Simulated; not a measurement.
Two-dimensional strain map in InGa3N4

All numbers below come from DFT PBEsol, scalar-relativistic, plane waves, PAW. The runs took a 420 eV cutoff, a Γ-centred 12×12×4 mesh and Gaussian smearing (0.05 eV). No spin polarisation. Energies are free energies at this smearing, counted from the undisturbed cell; pressure is positive in compression.

The starting cell (relaxed at this level; it needn't be the usual structure):

```
CELL_PARAMETERS angstrom
3.26399 0.00000 0.00000
-1.63199 2.82670 0.00000
0.00000 0.00000 10.71344
ATOMIC_POSITIONS crystal
In 0.00000 0.00000 0.99786
Ga 0.66667 0.33333 0.25936
Ga 0.66667 0.33333 0.73802
Ga 0.00000 0.00000 0.49855
N 0.66667 0.33333 0.07984
N 0.66667 0.33333 0.55610
N 0.00000 0.00000 0.31671
N 0.00000 0.00000 0.79536
```

The cell is strained by p along both x and y and by q along z, fractional coordinates fixed. Points are written (p, q).

Energy above the undisturbed cell in meV/atom (a dash: not computed):

```csv
p \ q,-0.050,-0.025,0.000,0.025,0.050
-0.050,178.2,126.5,101.1,96.8,?
-0.025,?,–,23.3,–,45.6
0.000,46.1,10.6,0.0,9.1,34.0
0.025,?,–,–,–,–
0.050,95.6,–,?,–,125.8
```

(1) Fill in the withheld energies.

Results:

(1) (-0.050, 0.050): 109.4; (-0.025, -0.050): 83.8; (0.025, -0.050): 53.3; (0.050, 0.000): 73.4.

Cost: 17 of the runs behind this (PBEsol single point; inputs of 8 atoms) needed 10 to 21 s of wall time each (median 13 s), on 2 threads of Arm Neoverse V1 or Arm Neoverse V2. Launch command: `dft run input.yaml --threads 2 --pin off --max-ram 5120MiB --backend cpu --events-out ev --progress --plain --runs-dir out`. The hosts were shared, and the program was a development build.
